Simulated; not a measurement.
# TePd (P6_3/mmc): further runs

One crystal, TePd, is run at these levels: PBE; tasks: single point.

Program: an electronic-structure code. These are calculated values, not measurements. Logs are shortened: lines on timing, memory, paths and dates and some standing lists are left out, and cuts for length are marked.

## (1) The structure

Symmetry: P6_3/mmc, No. 194, hexagonal system. The conventional cell has a = 4.152 Å, b = 4.152 Å, c = 5.672 Å, α = 90.00°, β = 90.00°, γ = 120.00°. Around Te (site symmetry -6m2) lie 6 Pd at 2.79 Å. Pd (site symmetry -3m) has 6 Te at 2.79 Å and 2 Pd at 2.84 Å as nearest neighbours.

## (2) Single point, PBE

Contents of input.yaml:

```yaml
crystal:
  lattice:
    - [4.1521, 0.0, 0.0]
    - [-2.07605, 3.5958240791, 0.0]
    - [0.0, 0.0, 5.6719]
  atoms:
    - { symbol: Te, position: [0.6666666667, 0.3333333333, 0.75] }
    - { symbol: Te, position: [0.3333333333, 0.6666666667, 0.25] }
    - { symbol: Pd, position: [0.0, 0.0, 0.5] }
    - { symbol: Pd, position: [0.0, 0.0, 0.0] }
hamiltonian:
  xc: pbe
  pseudopotentials: { kind: paw }
kpoints:
  mp_grid: { grid: [7, 7, 5] }
scf:
  occupations: { method: gaussian, width: 0.021 }
output:
  forces: true
  stress: true
  eigenvalues: true
  write_density: true
  write_potential: true
  elf: true
  volumetric_format: npy
```

Potentials or basis: built-in PAW.

The run is started by

```sh
$ dft run input.yaml --threads 2 --pin off --max-ram 5632MiB --backend cpu --events-out ev --progress --plain --runs-dir out
```

Log:

```text
Warning: RAYON_NUM_THREADS=2 ignored (pool sized by the plan → 2); use --threads N
Engine: dft, x86_64-unknown-linux-gnu
Pseudopotentials: kind: paw
Pseudopotential: Te, paw, valence charge 16, recommended cutoff 420 eV (normal), Te.paw
Pseudopotential: Pd, paw, valence charge 18, recommended cutoff 420 eV (normal), Pd.paw
Functional definition: PBE
  parameter kappa = 0.804
  parameter beta = 0.06672455060314922
  exchange = pbe_x(kappa = kappa, mu = beta*pi^2/3)
  correlation = pbe_c(beta = beta)
Crystal: 4 atoms, lattice volume = 84.683 Å³
Basis set: ecut = 420 eV, 1645 PW (Γ), exchange–correlation on 60×60×80 points (8 copies of the dense FFT grid, shifted against one another)
Bands: 41, of which v1, the nominal top of the filled ones, is band 34 counted from 1 (33 counted from 0)
Symmetry: 24 space group operations
Space group: P63/mmc (ITA 194), of the structure as read, at distance tolerance 4.4e-5 Å
k-points: 24 of 245
Non-local potential: Te, projectors of the file, l = 0: 2, l = 1: 2, l = 2: 2, l = 3: 2
Non-local potential: Pd, projectors of the file, l = 0: 2, l = 1: 2, l = 2: 2, l = 3: 1
PAW form: soft (Blöchl's): semilocal exchange-correlation on the pseudo side does not see the compensation charge
PAW one-centre angular grid: Te, 590 points (default); XC on 64 Gauss nodes
PAW one-centre angular grid: Pd, 590 points (default); XC on 64 Gauss nodes
Initial density: superposition of atomic densities (neutral atoms: chi_scale 0, normalization atom), corrected by the library's trained network
Initial wavefunctions: pseudopotential atomic-orbital guess
Functional: x = pbe(κ = 0.804, μ = 0.2195149727645171), c = pbe(β = 0.06672455060314922)
SCF iter   1: F=—  HF=-27906.968524 eV  |F-HF|=—  |Δ(HF+E_count)|=         —  Δρ=2.57e-3  dr2=5.30e-3  ethr=1.77e-3  ⟨swp⟩=6.9  Hψ=4033  notcnv=0
preconditioner: auto → LDOS  [insulator: Δε(μ)=0.161 eV  Ē_g=8.703 eV  σ=0.021 eV  W_gap=0.82  n_scr=22 (ndim 8)  ℏωp=22.8 eV  f_vac=0.021  D(μ)=4.52/eV (n_scr^D=40)  ε∞_Penn≈7.9  β→1.0]
SCF iter   2: F=—  HF=-27906.969180 eV  |F-HF|=—  |Δ(HF+E_count)|=   6.56e-4  Δρ=6.72e-4  dr2=4.64e-4  ethr=7.79e-6  ⟨swp⟩=2.0  Hψ=1690  notcnv=0  defer=50
SCF iter   3: F=—  HF=-27906.969152 eV  |F-HF|=—  |Δ(HF+E_count)|=   2.77e-5  Δρ=5.52e-4  dr2=2.78e-4  ethr=6.82e-7  ⟨swp⟩=2.0  Hψ=1703  notcnv=0  defer=50
SCF iter   4: F=—  HF=-27906.969095 eV  |F-HF|=—  |Δ(HF+E_count)|=   5.64e-5  Δρ=1.07e-4  dr2=1.06e-5  ethr=4.09e-7  ⟨swp⟩=2.0  Hψ=1252  notcnv=0  defer=50
SCF iter   5: F=—  HF=-27906.969090 eV  |F-HF|=—  |Δ(HF+E_count)|=   5.44e-6  Δρ=3.27e-5  dr2=7.61e-7  ethr=1.57e-8  ⟨swp⟩=3.0  Hψ=1782  notcnv=0  defer=50
SCF iter   6: F=-27906.969090 eV  HF=-27906.969090 eV  |F-HF|=5.65e-9  |Δ(HF+E_count)|=   6.82e-8  Δρ=7.00e-6  dr2=4.66e-8  ethr=1.47e-10  ⟨swp⟩=13.8  Hψ=7151  notcnv=0
SCF 1 converged in 6 iterations: F = -27906.969090 eV  dr2 = 4.66e-8
SCF converged after 6 iterations
Free energy (F): -27906.969090 eV
Harris-Foulkes:  -27906.969090 eV  (|F-HF|=5.65e-9)
Internal energy: -27906.968077 eV  (E = F + TS)
E sigma→0 (E₀):  -27906.968584 eV
Entropy (-TS):   -0.001013 eV (-0.253 meV/atom)
Fermi energy:    15.082537 eV
--- Per-component energies (eV) ---
  E_band       = -818.933370
  E_kinetic    = 1393.885674
  E_local      = -6527.775155  (includes V_loc(G=0)·N_el)
  E_nonlocal   = -184.669025
  E_hartree    = 3277.798352
  E_xc         = -587.792020
  E_vxc        = -634.150478  (∫ρ·V_xc dr)
  E_paw        = -16827.289764  (= ΣΔE_a)
  E_vpaw       = -1421.813974  (= ΣTr[D̂ρ^β])
  E_aug_tail   = 0.000066  (compensation charges beyond the density's cutoff)
  E_ewald      = -8451.126206
  E_smearing   = -0.001013  (= −TS)
  E_closure    = 0.000000  (closes the sum)
  Σ components = -27906.969090   (vs F -27906.969090, Δ=0.00e0)
--- Forces (eV/Å), atoms counted from 1 ---
  atom   1  Te    -0.00000000    -0.00000000     0.00000000
  atom   2  Te     0.00000000     0.00000000    -0.00000000
  atom   3  Pd     0.00000000    -0.00000000     0.00000000
  atom   4  Pd     0.00000000    -0.00000000     0.00000000
  max |Σ_I F_I| component: 3.47e-18 eV/Å
--- Stress (GPa, compression-positive) ---
        4.764836       0.000000      -0.000000
        0.000000       4.764836      -0.000000
       -0.000000      -0.000000       4.451969
  P = ⅓ Tr σ = 4.6605 GPa (46.605 kbar)
--- Band table (eV; the first three rows and the last of 24) ---
  k-point 0: bands = ["-69.6949", "-69.6826", "-35.5127", "-35.4647", "-35.4647", "-35.4491", "-35.4491", "-35.3513", "-22.5971", "-22.5971", "-22.5952", "-22.5952", "-22.5892", "-22.5892", "-22.5785", "-22.5781", "-22.5777", "-22.5777", "1.4942", "3.8723", "8.4587", "9.5280", "9.5280", "10.4726", "11.2860", "11.2860", "11.7443", "11.7443", "12.7807", "12.7807", "13.8838", "13.8838", "14.6795", "15.4696", "16.7552", "16.7552", "17.3542", "18.3467", "20.2096", "20.2096", "23.1151"]
  k-point 1: bands = ["-69.6937", "-69.6838", "-35.4974", "-35.4632", "-35.4632", "-35.4506", "-35.4506", "-35.3669", "-22.5970", "-22.5970", "-22.5956", "-22.5956", "-22.5879", "-22.5879", "-22.5787", "-22.5787", "-22.5785", "-22.5782", "1.6484", "3.5019", "9.0129", "9.6673", "9.6673", "10.6381", "11.3873", "11.3873", "11.3881", "11.3881", "12.4779", "12.4779", "14.1679", "14.4739", "14.4739", "14.5824", "16.6174", "16.6174", "17.8705", "19.0839", "20.2928", "20.2928", "22.3207"]
  k-point 2: bands = ["-69.6906", "-69.6868", "-35.4593", "-35.4593", "-35.4573", "-35.4545", "-35.4545", "-35.4074", "-22.5967", "-22.5967", "-22.5963", "-22.5963", "-22.5848", "-22.5848", "-22.5814", "-22.5814", "-22.5784", "-22.5782", "2.0940", "2.7685", "10.0720", "10.0720", "10.1813", "10.6930", "10.6930", "10.8690", "11.6679", "11.6679", "12.0600", "12.0600", "13.3246", "13.3358", "15.4065", "15.4065", "16.1720", "16.1720", "18.9448", "19.7527", "20.6068", "20.6068", "21.2801"]
  k-point 23: bands = ["-69.6906", "-69.6868", "-35.4608", "-35.4603", "-35.4571", "-35.4559", "-35.4555", "-35.4073", "-22.5957", "-22.5953", "-22.5949", "-22.5942", "-22.5861", "-22.5854", "-22.5849", "-22.5817", "-22.5753", "-22.5753", "3.1705", "3.2607", "9.0373", "9.1927", "9.7285", "10.2617", "10.6260", "10.9113", "11.6688", "11.9874", "12.0476", "12.2740", "12.5008", "12.6498", "13.0168", "13.3177", "16.3445", "16.9497", "19.9250", "20.0434", "20.8620", "21.2072", "22.5730"]
```

Run time: 1.4 s. Hardware: 2 threads of Intel Xeon 6975P-C (Granite Rapids), shared host; peak memory 0.43 GiB.

What came out:

- Free energy: -27906.9691 eV
- Pressure: 4.7 GPa
- Band gap on the k mesh: none (metal or under the smearing width)

## (3) Single point, PBE

input.yaml, as its differences from that of step 2:

```diff
@@ -16,3 +16,3 @@
 scf:
-  occupations: { method: gaussian, width: 0.021 }
+  occupations: { method: gaussian, width: 0.022 }
 output:
@@ -21,5 +21 @@
   eigenvalues: true
-  write_density: true
-  write_potential: true
-  elf: true
-  volumetric_format: npy
```

Potentials or basis: built-in PAW.

The run is started by

```sh
$ dft run input.yaml --threads 2 --pin off --max-ram 5632MiB --backend cpu --events-out ev --progress --plain --runs-dir out
```

Wall time 1.1 s (2 threads of Intel Xeon 6975P-C (Granite Rapids), shared host); peak memory 0.42 GiB.

It converged, with:

```yaml
Free_energy: -27906.9691 eV
Pressure: 4.7 GPa
Band_gap_on_the_k_mesh: none (metal or under the smearing width)
```

Stress tensor (GPa, compression positive):
```
4.77 0.00 0.00
0.00 4.77 0.00
0.00 0.00 4.45
```

Levels at points of the mesh, in eV from the Fermi level:
| k point | band 31 | band 32 | band 33 | band 34 | band 35 | band 36 | band 37 | band 38 |
| --- | --- | --- | --- | --- | --- | --- | --- | --- |
| (0.00, 0.00, 0.00) | -1.20 | -1.20 | -0.40 | 0.39 | 1.67 | 1.67 | 2.27 | 3.27 |

The run has no spin-orbit coupling, so splittings on Te are missing.

## (4) Single point, PBE

input.yaml, as its differences from that of step 3:

```diff
@@ -16,3 +16,3 @@
 scf:
-  occupations: { method: gaussian, width: 0.022 }
+  occupations: { method: gaussian, width: 0.023 }
 output:
```

Potentials or basis: built-in PAW.

The run is started by

```sh
$ dft run input.yaml --threads 2 --pin off --max-ram 5632MiB --backend cpu --events-out ev --progress --plain --runs-dir out
```

Log:

```text
Warning: RAYON_NUM_THREADS=2 ignored (pool sized by the plan → 2); use --threads N
Engine: dft, x86_64-unknown-linux-gnu
Pseudopotentials: kind: paw
Pseudopotential: Te, paw, valence charge 16, recommended cutoff 420 eV (normal), Te.paw
Pseudopotential: Pd, paw, valence charge 18, recommended cutoff 420 eV (normal), Pd.paw
Functional definition: PBE
  parameter kappa = 0.804
  parameter beta = 0.06672455060314922
  exchange = pbe_x(kappa = kappa, mu = beta*pi^2/3)
  correlation = pbe_c(beta = beta)
Crystal: 4 atoms, lattice volume = 84.683 Å³
Basis set: ecut = 420 eV, 1645 PW (Γ), exchange–correlation on 60×60×80 points (8 copies of the dense FFT grid, shifted against one another)
Bands: 41, of which v1, the nominal top of the filled ones, is band 34 counted from 1 (33 counted from 0)
Symmetry: 24 space group operations
Space group: P63/mmc (ITA 194), of the structure as read, at distance tolerance 4.4e-5 Å
k-points: 24 of 245
Non-local potential: Te, projectors of the file, l = 0: 2, l = 1: 2, l = 2: 2, l = 3: 2
Non-local potential: Pd, projectors of the file, l = 0: 2, l = 1: 2, l = 2: 2, l = 3: 1
PAW form: soft (Blöchl's): semilocal exchange-correlation on the pseudo side does not see the compensation charge
PAW one-centre angular grid: Te, 590 points (default); XC on 64 Gauss nodes
PAW one-centre angular grid: Pd, 590 points (default); XC on 64 Gauss nodes
Initial density: superposition of atomic densities (neutral atoms: chi_scale 0, normalization atom), corrected by the library's trained network
Initial wavefunctions: pseudopotential atomic-orbital guess
Functional: x = pbe(κ = 0.804, μ = 0.2195149727645171), c = pbe(β = 0.06672455060314922)
SCF iter   1: F=—  HF=-27906.968619 eV  |F-HF|=—  |Δ(HF+E_count)|=         —  Δρ=2.57e-3  dr2=5.30e-3  ethr=1.77e-3  ⟨swp⟩=6.9  Hψ=4036  notcnv=0  defer=1
preconditioner: auto → LDOS  [insulator: Δε(μ)=0.161 eV  Ē_g=8.703 eV  σ=0.023 eV  W_gap=0.83  n_scr=22 (ndim 8)  ℏωp=22.8 eV  f_vac=0.021  D(μ)=4.16/eV (n_scr^D=34)  ε∞_Penn≈7.9  β→1.0]
SCF iter   2: F=—  HF=-27906.969263 eV  |F-HF|=—  |Δ(HF+E_count)|=   6.44e-4  Δρ=6.57e-4  dr2=3.86e-4  ethr=7.79e-6  ⟨swp⟩=2.0  Hψ=1690  notcnv=0  defer=50
SCF iter   3: F=—  HF=-27906.969237 eV  |F-HF|=—  |Δ(HF+E_count)|=   2.60e-5  Δρ=5.23e-4  dr2=2.42e-4  ethr=5.68e-7  ⟨swp⟩=2.4  Hψ=1733  notcnv=0  defer=26
automatic band count: iteration 3 solves 40 bands in place of 41: the levels show a gap, and the empty bands left out lie too high to hold charge; the band table lists the bands solved (type scf.n_extra_bands for more)
SCF iter   4: F=—  HF=-27906.969186 eV  |F-HF|=—  |Δ(HF+E_count)|=   5.09e-5  Δρ=9.59e-5  dr2=7.91e-6  ethr=3.56e-7  ⟨swp⟩=2.1  Hψ=1322  notcnv=0  defer=26
SCF iter   5: F=—  HF=-27906.969187 eV  |F-HF|=—  |Δ(HF+E_count)|=   8.71e-7  Δρ=2.76e-5  dr2=5.15e-7  ethr=1.16e-8  ⟨swp⟩=3.0  Hψ=1798  notcnv=0  defer=26
SCF iter   6: F=-27906.969187 eV  HF=-27906.969187 eV  |F-HF|=1.91e-9  |Δ(HF+E_count)|=   6.23e-8  Δρ=5.53e-6  dr2=2.85e-8  ethr=1.47e-10  ⟨swp⟩=8.0  Hψ=3960  notcnv=0
SCF 1 converged in 6 iterations: F = -27906.969187 eV  dr2 = 2.85e-8
SCF converged after 6 iterations
Free energy (F): -27906.969187 eV
Harris-Foulkes:  -27906.969187 eV  (|F-HF|=1.91e-9)
Internal energy: -27906.968071 eV  (E = F + TS)
E sigma→0 (E₀):  -27906.968629 eV
Entropy (-TS):   -0.001116 eV (-0.279 meV/atom)
Fermi energy:    15.080839 eV
--- Per-component energies (eV) ---
  E_band       = -818.931656
  E_kinetic    = 1393.885741
  E_local      = -6527.774956  (includes V_loc(G=0)·N_el)
  E_nonlocal   = -184.668954
  E_hartree    = 3277.797871
  E_xc         = -587.792035
  E_vxc        = -634.150477  (∫ρ·V_xc dr)
  E_paw        = -16827.289598  (= ΣΔE_a)
  E_vpaw       = -1421.813570  (= ΣTr[D̂ρ^β])
  E_aug_tail   = 0.000066  (compensation charges beyond the density's cutoff)
  E_ewald      = -8451.126206
  E_smearing   = -0.001116  (= −TS)
  E_closure    = 0.000000  (closes the sum)
  Σ components = -27906.969187   (vs F -27906.969187, Δ=0.00e0)
--- Forces (eV/Å), atoms counted from 1 ---
  atom   1  Te    -0.00000000    -0.00000000     0.00000000
  atom   2  Te     0.00000000     0.00000000    -0.00000000
  atom   3  Pd     0.00000000    -0.00000000     0.00000000
  atom   4  Pd     0.00000000    -0.00000000    -0.00000000
  max |Σ_I F_I| component: 2.31e-18 eV/Å
--- Stress (GPa, compression-positive) ---
        4.765180       0.000000      -0.000000
        0.000000       4.765180      -0.000000
       -0.000000      -0.000000       4.452336
  P = ⅓ Tr σ = 4.6609 GPa (46.609 kbar)
--- Band table (eV; the first three rows and the last of 24) ---
  k-point 0: bands = ["-69.6949", "-69.6825", "-35.5127", "-35.4647", "-35.4647", "-35.4490", "-35.4490", "-35.3513", "-22.5971", "-22.5971", "-22.5951", "-22.5951", "-22.5892", "-22.5892", "-22.5785", "-22.5781", "-22.5777", "-22.5777", "1.4942", "3.8723", "8.4587", "9.5280", "9.5280", "10.4726", "11.2860", "11.2860", "11.7443", "11.7443", "12.7807", "12.7807", "13.8838", "13.8838", "14.6795", "15.4696", "16.7552", "16.7552", "17.3542", "18.3468", "20.2096", "20.2096"]
  k-point 1: bands = ["-69.6937", "-69.6837", "-35.4974", "-35.4632", "-35.4632", "-35.4505", "-35.4505", "-35.3668", "-22.5970", "-22.5970", "-22.5956", "-22.5956", "-22.5878", "-22.5878", "-22.5787", "-22.5787", "-22.5784", "-22.5781", "1.6484", "3.5019", "9.0130", "9.6673", "9.6673", "10.6381", "11.3873", "11.3873", "11.3881", "11.3881", "12.4779", "12.4779", "14.1679", "14.4739", "14.4739", "14.5824", "16.6174", "16.6174", "17.8705", "19.0840", "20.2928", "20.2928"]
  k-point 2: bands = ["-69.6906", "-69.6868", "-35.4593", "-35.4593", "-35.4573", "-35.4544", "-35.4544", "-35.4074", "-22.5967", "-22.5967", "-22.5962", "-22.5962", "-22.5848", "-22.5848", "-22.5814", "-22.5814", "-22.5783", "-22.5782", "2.0941", "2.7685", "10.0720", "10.0720", "10.1813", "10.6930", "10.6930", "10.8690", "11.6679", "11.6679", "12.0601", "12.0601", "13.3246", "13.3358", "15.4066", "15.4066", "16.1720", "16.1720", "18.9448", "19.7527", "20.6068", "20.6068"]
  k-point 23: bands = ["-69.6906", "-69.6868", "-35.4608", "-35.4603", "-35.4571", "-35.4559", "-35.4555", "-35.4073", "-22.5957", "-22.5953", "-22.5948", "-22.5941", "-22.5860", "-22.5853", "-22.5848", "-22.5817", "-22.5753", "-22.5753", "3.1706", "3.2608", "9.0373", "9.1927", "9.7285", "10.2617", "10.6260", "10.9113", "11.6689", "11.9874", "12.0476", "12.2740", "12.5008", "12.6498", "13.0168", "13.3177", "16.3445", "16.9497", "19.9250", "20.0434", "20.8620", "21.2072"]
```

Wall time 1.1 s (2 threads of Intel Xeon 6975P-C (Granite Rapids), shared host); peak memory 0.42 GiB.

What came out:

```yaml
Free_energy: -27906.9692 eV
Pressure: 4.7 GPa
Band_gap_on_the_k_mesh: none (metal or under the smearing width)
```

## (5) Overview

```csv
smearing,gap on the mesh (eV),pressure (GPa)
gaussian 0.021 eV,none,4.7
gaussian 0.022 eV,none,4.7
gaussian 0.023 eV,none,4.7
```

Alike in all rows: task single point; level PBE; potentials or basis built-in PAW; no spin polarisation; cell as given; k mesh 7 × 7 × 5; cutoff (eV) 420.

Every run on the cell as given and a fine mesh finds a metal.

Absolute energies hang on the potentials; compare differences alone.
